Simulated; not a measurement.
# TaS2 (P-3m1): notebook

One crystal, TaS2, is run at these levels: PBE; tasks: single point, equation of state.

Everything below comes from runs of the program. Logs are shortened: lines on timing, memory, paths and dates and some standing lists are left out, and cuts for length are marked.

## (1) The crystal as given

The structure is trigonal, space group P-3m1 (No. 164). Conventional cell: a = 3.350 Å, b = 3.350 Å, c = 5.860 Å, α = 90.00°, β = 90.00°, γ = 120.00°. Around Ta (site symmetry -3m) lie 6 S at 2.43 Å. S (site symmetry 3m) has 3 Ta at 2.43 Å as nearest neighbours.

## (2) Single point, PBE, 17.85 Å³/atom (volume scaled by 0.94)

input.yaml

```yaml
crystal:
  lattice:
    - [3.2816134642, 0.0, 0.0]
    - [-1.6408067321, 2.8419606254, 0.0]
    - [0.0, 0.0, 5.7403745971]
  atoms:
    - { symbol: Ta, position: [0.0, 0.0, 0.0] }
    - { symbol: S, position: [0.6666666667, 0.3333333333, 0.75] }
    - { symbol: S, position: [0.3333333333, 0.6666666667, 0.25] }
hamiltonian:
  xc: pbe
  pseudopotentials: { kind: nc, accuracy: stringent }
kpoints:
  mp_grid: { grid: [9, 9, 5] }
scf:
  occupations: { method: fermi_dirac, width: 0.05 }
output:
  forces: true
  stress: true
  eigenvalues: true
```

Potentials or basis: PseudoDojo stringent (PBE files).

Run with:

```bash
dft run input.yaml --threads 2 --pin off --max-ram 5120MiB --backend cpu --events-out ev --progress --plain --runs-dir out
```

The program printed:

```text
Warning: RAYON_NUM_THREADS=2 ignored (pool sized by the plan → 2); use --threads N
Engine: dft, x86_64-unknown-linux-gnu
Pseudopotentials: kind: nc
Pseudopotential: Ta, nc, valence charge 27, recommended cutoff 1795.951492 eV (normal), Ta.nc.paw (PseudoDojo's, or run here from an input of PseudoDojo's; its table is named by hamiltonian.pseudopotentials.accuracy)
Pseudopotential: S, nc, valence charge 6, recommended cutoff 770 eV (normal), S.nc.paw (PseudoDojo's, or run here from an input of PseudoDojo's; its table is named by hamiltonian.pseudopotentials.accuracy)
Functional definition: PBE
  parameter kappa = 0.804
  parameter beta = 0.06672455060314922
  exchange = pbe_x(kappa = kappa, mu = beta*pi^2/3)
  correlation = pbe_c(beta = beta)
Crystal: 3 atoms, lattice volume = 53.536 Å³
Basis set: ecut = 1795.951492 eV, 9231 PW (Γ), exchange–correlation on 96×96×160 points (8 copies of the dense FFT grid, shifted against one another)
Bands: 24, of which v1, the nominal top of the filled ones, is band 20 counted from 1 (19 counted from 0)
Symmetry: 12 space group operations
Space group: P-3m1 (ITA 164), of the structure as read, at distance tolerance 3.8e-5 Å
k-points: 50 of 405
Non-local potential: Ta, projectors of the file, l = 0: 2, l = 1: 2, l = 2: 2, l = 3: 2
Non-local potential: S, projectors of the file, l = 0: 2, l = 1: 2, l = 2: 2
Initial density: superposition of atomic densities (chi_scale 0.1, normalization cell, long waves kept (reshape's long-wave potential 0.08 eV rms))
Initial wavefunctions: pseudopotential atomic-orbital guess
Functional: x = pbe(κ = 0.804, μ = 0.2195149727645171), c = pbe(β = 0.06672455060314922)
SCF iter   1: F=—  HF=-9427.704600 eV  |F-HF|=—  |Δ(HF+E_count)|=         —  Δρ=8.23e-2  dr2=1.28e1  ethr=3.10e-3  ⟨swp⟩=7.9  Hψ=6620  notcnv=0
preconditioner: auto → LDOS  [metal: Δε(μ)=0.029 eV  Ē_g=16.395 eV  σ=0.050 eV  W_gap=0.14  n_scr=22 (ndim 8)  ℏωp=28.3 eV  f_vac=0.010  D(μ)=2.06/eV (n_scr^D=22)  β→1.0]
SCF iter   2: F=—  HF=-9425.294006 eV  |F-HF|=—  |Δ(HF+E_count)|=    2.41e0  Δρ=1.88e-2  dr2=1.37e-1  ethr=3.10e-3  ⟨swp⟩=5.8  Hψ=3350  notcnv=0
SCF iter   3: F=—  HF=-9425.283298 eV  |F-HF|=—  |Δ(HF+E_count)|=   1.07e-2  Δρ=4.38e-3  dr2=9.24e-3  ethr=3.51e-4  ⟨swp⟩=3.1  Hψ=1954  notcnv=0
SCF iter   4: F=—  HF=-9425.281861 eV  |F-HF|=—  |Δ(HF+E_count)|=   1.44e-3  Δρ=9.26e-4  dr2=2.09e-4  ethr=2.37e-5  ⟨swp⟩=2.6  Hψ=2329  notcnv=0
SCF iter   5: F=—  HF=-9425.281825 eV  |F-HF|=—  |Δ(HF+E_count)|=   3.59e-5  Δρ=2.69e-4  dr2=1.50e-5  ethr=5.35e-7  ⟨swp⟩=2.1  Hψ=2159  notcnv=0
SCF iter   6: F=—  HF=-9425.281682 eV  |F-HF|=—  |Δ(HF+E_count)|=   1.43e-4  Δρ=2.27e-5  dr2=5.92e-8  ethr=2.56e-10  ⟨swp⟩=7.2  Hψ=8123  notcnv=0
SCF iter   7: F=-9425.281682 eV  HF=-9425.281682 eV  |F-HF|=7.99e-10  |Δ(HF+E_count)|=   7.51e-8  Δρ=2.23e-6  dr2=2.06e-9  ethr=1.52e-10  ⟨swp⟩=3.0  Hψ=5079  notcnv=0
SCF 1 converged in 7 iterations: F = -9425.281682 eV  dr2 = 2.06e-9
SCF converged after 7 iterations
Free energy (F): -9425.281682 eV
Harris-Foulkes:  -9425.281682 eV  (|F-HF|=7.99e-10)
Internal energy: -9425.267547 eV  (E = F + TS)
E sigma→0 (E₀):  -9425.274615 eV
Entropy (-TS):   -0.014135 eV (-4.712 meV/atom)
Fermi energy:    13.294581 eV
--- Per-component energies (eV) ---
  E_band       = -220.313015
  E_kinetic    = 5858.230368
  E_local      = -10573.645202  (includes V_loc(G=0)·N_el)
  E_nonlocal   = -3073.654236
  E_hartree    = 4362.304387
  E_xc         = -1603.573753
  E_vxc        = -1155.850433  (∫ρ·V_xc dr)
  E_ewald      = -4394.929111
  E_smearing   = -0.014135  (= −TS)
  E_closure    = 0.000000  (closes the sum)
  Σ components = -9425.281682   (vs F -9425.281682, Δ=0.00e0)
--- Forces (eV/Å), atoms counted from 1 ---
  atom   1  Ta    -0.00000000     0.00000000     0.00000000
  atom   2  S     -0.00000000     0.00000000    -2.36420391
  atom   3  S      0.00000000    -0.00000000     2.36420391
  max |Σ_I F_I| component: 2.63e-31 eV/Å
--- Stress (GPa, compression-positive) ---
       18.226544       0.000000       0.000000
        0.000000      18.226544      -0.000000
        0.000000      -0.000000      23.237853
  P = ⅓ Tr σ = 19.8970 GPa (198.970 kbar)
--- Band table (eV; the first three rows and the last of 50) ---
  k-point 0: bands = ["-55.3301", "-21.8752", "-21.7879", "-21.7879", "-7.0255", "-6.9840", "-6.9433", "-6.9433", "-6.9378", "-6.9190", "-6.9190", "-2.2632", "0.1007", "5.9308", "8.7941", "8.7941", "11.9595", "12.5710", "12.5710", "13.2967", "13.2967", "13.5424", "17.6501", "17.6501"]
  k-point 1: bands = ["-55.3301", "-21.8753", "-21.7879", "-21.7879", "-7.0256", "-6.9840", "-6.9433", "-6.9433", "-6.9378", "-6.9190", "-6.9190", "-2.1765", "-0.0910", "6.3106", "8.8043", "8.8043", "11.0433", "12.5167", "12.5167", "13.2850", "13.2850", "14.1467", "17.8110", "17.8110"]
  k-point 2: bands = ["-55.3301", "-21.8755", "-21.7879", "-21.7879", "-7.0256", "-6.9840", "-6.9433", "-6.9433", "-6.9378", "-6.9190", "-6.9190", "-2.0035", "-0.4187", "7.1138", "8.8209", "8.8209", "9.7994", "12.4325", "12.4325", "13.2655", "13.2655", "14.6602", "18.0904", "18.0904"]
  k-point 49: bands = ["-55.3095", "-22.0579", "-22.0579", "-21.7853", "-7.0102", "-6.9972", "-6.9413", "-6.9413", "-6.9270", "-6.9270", "-6.9210", "0.1577", "0.1577", "7.4109", "7.4109", "7.5563", "9.4349", "9.5965", "9.5965", "14.6175", "14.8936", "14.8936", "18.6115", "18.6115"]
```

Wall time 8.4 s (2 threads of Intel Xeon Platinum 8488C (Sapphire Rapids), shared host); peak memory 0.79 GiB.

What came out:

| Quantity | Value |
| --- | --- |
| Free energy | -9425.2817 eV |
| Pressure | 19.9 GPa |
| Largest force | 2.364 eV/Å |
| Band gap on the k mesh | none (metal or under the smearing width) |

Caveat: this functional lacks dispersion, which binds the layers, so the pressure and a relaxed spacing across them are unreliable; forces of over 1 eV/Å show positions far from the minimum, so gaps and moduli don't describe the material at rest.

## (3) Single point, PBE, 18.23 Å³/atom (volume scaled by 0.96)

Edit input.yaml of step 2 so:

```diff
@@ -2,5 +2,5 @@
   lattice:
-    - [3.2816134642, 0.0, 0.0]
-    - [-1.6408067321, 2.8419606254, 0.0]
-    - [0.0, 0.0, 5.7403745971]
+    - [3.3047241796, 0.0, 0.0]
+    - [-1.6523620898, 2.8619750921, 0.0]
+    - [0.0, 0.0, 5.7808011022]
   atoms:
```

Potentials or basis: PseudoDojo stringent (PBE files).

Run with:

```bash
dft run input.yaml --threads 2 --pin off --max-ram 5120MiB --backend cpu --events-out ev --progress --plain --runs-dir out
```

It took 8.8 s on 2 threads of Intel Xeon Platinum 8488C (Sapphire Rapids), shared host; peak memory 0.8 GiB.

The run converged. Its results:

```yaml
Free_energy: -9425.4086 eV
Pressure: 15.9 GPa
Largest_force: 1.951 eV/Å
Band_gap_on_the_k_mesh: none (metal or under the smearing width)
```

Caveat: this functional lacks dispersion, which binds the layers, so the pressure and a relaxed spacing across them are unreliable; forces of over 1 eV/Å show positions far from the minimum, so gaps and moduli don't describe the material at rest.

## (4) Single point, PBE, 18.60 Å³/atom (volume scaled by 0.98)

Edit input.yaml of step 3 so:

```diff
@@ -2,5 +2,5 @@
   lattice:
-    - [3.3047241796, 0.0, 0.0]
-    - [-1.6523620898, 2.8619750921, 0.0]
-    - [0.0, 0.0, 5.7808011022]
+    - [3.3275161011, 0.0, 0.0]
+    - [-1.6637580505, 2.8817134751, 0.0]
+    - [0.0, 0.0, 5.8206699559]
   atoms:
@@ -20 +20,5 @@
   eigenvalues: true
+  write_density: true
+  write_potential: true
+  elf: true
+  volumetric_format: npy
```

Run with:

```bash
dft run input.yaml --threads 2 --pin off --max-ram 5120MiB --backend cpu --events-out ev --progress --plain --runs-dir out
```

Wall time 12 s (2 threads of Intel Xeon Platinum 8488C (Sapphire Rapids), shared host); peak memory 0.81 GiB.

Results (log left out):

- Free energy: -9425.5084 eV
- Pressure: 12.2 GPa
- Largest force: 1.566 eV/Å
- Band gap on the k mesh: none (metal or under the smearing width)

Caveat: this functional lacks dispersion, which binds the layers, so the pressure and a relaxed spacing across them are unreliable; forces of over 1 eV/Å show positions far from the minimum, so gaps and moduli don't describe the material at rest.

## (5) Single point, PBE, 18.98 Å³/atom

Edit input.yaml of step 4 so:

```diff
@@ -2,5 +2,5 @@
   lattice:
-    - [3.3275161011, 0.0, 0.0]
-    - [-1.6637580505, 2.8817134751, 0.0]
-    - [0.0, 0.0, 5.8206699559]
+    - [3.35, 0.0, 0.0]
+    - [-1.675, 2.9011851027, 0.0]
+    - [0.0, 0.0, 5.86]
   atoms:
@@ -20,5 +20 @@
   eigenvalues: true
-  write_density: true
-  write_potential: true
-  elf: true
-  volumetric_format: npy
```

Run with:

```bash
dft run input.yaml --threads 2 --pin off --max-ram 5120MiB --backend cpu --events-out ev --progress --plain --runs-dir out
```

It took 9.8 s on 2 threads of Intel Xeon Platinum 8488C (Sapphire Rapids), shared host; peak memory 0.82 GiB.

Results (log left out):

| Property | Result |
| --- | --- |
| Free energy | -9425.5834 eV |
| Pressure | 8.9 GPa |
| Largest force | 1.206 eV/Å |
| Band gap on the k mesh | none (metal or under the smearing width) |

Caveat: this functional lacks dispersion, which binds the layers, so the pressure and a relaxed spacing across them are unreliable; forces of over 1 eV/Å show positions far from the minimum, so gaps and moduli don't describe the material at rest.

## (6) Single point, PBE, 19.36 Å³/atom (volume scaled by 1.02)

Edit input.yaml of step 5 so:

```diff
@@ -2,5 +2,5 @@
   lattice:
-    - [3.35, 0.0, 0.0]
-    - [-1.675, 2.9011851027, 0.0]
-    - [0.0, 0.0, 5.86]
+    - [3.372186077, 0.0, 0.0]
+    - [-1.6860930385, 2.920398809, 0.0]
+    - [0.0, 0.0, 5.898809078]
   atoms:
```

Potentials or basis: PseudoDojo stringent (PBE files).

Run with:

```bash
dft run input.yaml --threads 2 --pin off --max-ram 5120MiB --backend cpu --events-out ev --progress --plain --runs-dir out
```

Run time: 9.5 s. Hardware: 2 threads of Intel Xeon Platinum 8488C (Sapphire Rapids), shared host; peak memory 0.84 GiB.

The run converged. Its results:

```yaml
Free_energy: -9425.6360 eV
Pressure: 5.9 GPa
Largest_force: 0.871 eV/Å
Band_gap_on_the_k_mesh: none (metal or under the smearing width)
```

Caveat: this functional lacks dispersion, which binds the layers, so the pressure and a relaxed spacing across them are unreliable.

## (7) Single point, PBE, 19.74 Å³/atom (volume scaled by 1.04)

Edit input.yaml of step 6 so:

```diff
@@ -2,5 +2,5 @@
   lattice:
-    - [3.372186077, 0.0, 0.0]
-    - [-1.6860930385, 2.920398809, 0.0]
-    - [0.0, 0.0, 5.898809078]
+    - [3.3940840028, 0.0, 0.0]
+    - [-1.6970420014, 2.939362969, 0.0]
+    - [0.0, 0.0, 5.9371141064]
   atoms:
```

Run with:

```bash
dft run input.yaml --threads 2 --pin off --max-ram 5120MiB --backend cpu --events-out ev --progress --plain --runs-dir out
```

Run time: 8.3 s. Hardware: 2 threads of Intel Xeon Platinum 8488C (Sapphire Rapids), shared host; peak memory 0.85 GiB.

It converged, with:

```
Free energy            : -9425.6684 eV
Pressure               : 3.2 GPa
Largest force          : 0.558 eV/Å
Band gap on the k mesh : none (metal or under the smearing width)
```

Caveat: this functional lacks dispersion, which binds the layers, so the pressure and a relaxed spacing across them are unreliable.

## (8) Single point, PBE, 20.12 Å³/atom (volume scaled by 1.06)

Edit input.yaml of step 7 so:

```diff
@@ -2,5 +2,5 @@
   lattice:
-    - [3.3940840028, 0.0, 0.0]
-    - [-1.6970420014, 2.939362969, 0.0]
-    - [0.0, 0.0, 5.9371141064]
+    - [3.4157029551, 0.0, 0.0]
+    - [-1.7078514776, 2.9580855309, 0.0]
+    - [0.0, 0.0, 5.9749311394]
   atoms:
```

Run with:

```bash
dft run input.yaml --threads 2 --pin off --max-ram 5120MiB --backend cpu --events-out ev --progress --plain --runs-dir out
```

Wall time 8.3 s (2 threads of Intel Xeon Platinum 8488C (Sapphire Rapids), shared host); peak memory 0.85 GiB.

The run converged. Its results:

```
Free energy            : -9425.6822 eV
Pressure               : 0.7 GPa
Largest force          : 0.266 eV/Å
Band gap on the k mesh : none (metal or under the smearing width)
```

Caveat: this functional lacks dispersion, which binds the layers, so the pressure and a relaxed spacing across them are unreliable.

## (9) Equation of state, PBE

Potentials or basis: PseudoDojo stringent.

No new run: the results of the series are fitted here.

Results:

```yaml
Equilibrium_volume: "20.24 Å³/atom (rough: see the caveat)"
Bulk_modulus_at_fixed_shape_and_positions: 122 GPa (rough)
```

Energy against volume, from the lowest point:
| volume (Å³/atom) | energy (meV/atom) |
| --- | --- |
| 17.845 | 133.52 |
| 18.225 | 91.21 |
| 18.605 | 57.96 |
| 18.984 | 32.95 |
| 19.364 | 15.40 |
| 19.744 | 4.63 |
| 20.123 | 0.00 |

Caveat: the minimum lies near or beyond the end of the volumes run; the cell was scaled at fixed shape and fractional positions, which overstates the stiffness of a crystal with free parameters, most of all of layers and chains; this functional lacks dispersion, which binds the layers, so the pressure and a relaxed spacing across them are unreliable. Spin-orbit coupling is left out, which matters for the levels of Ta.
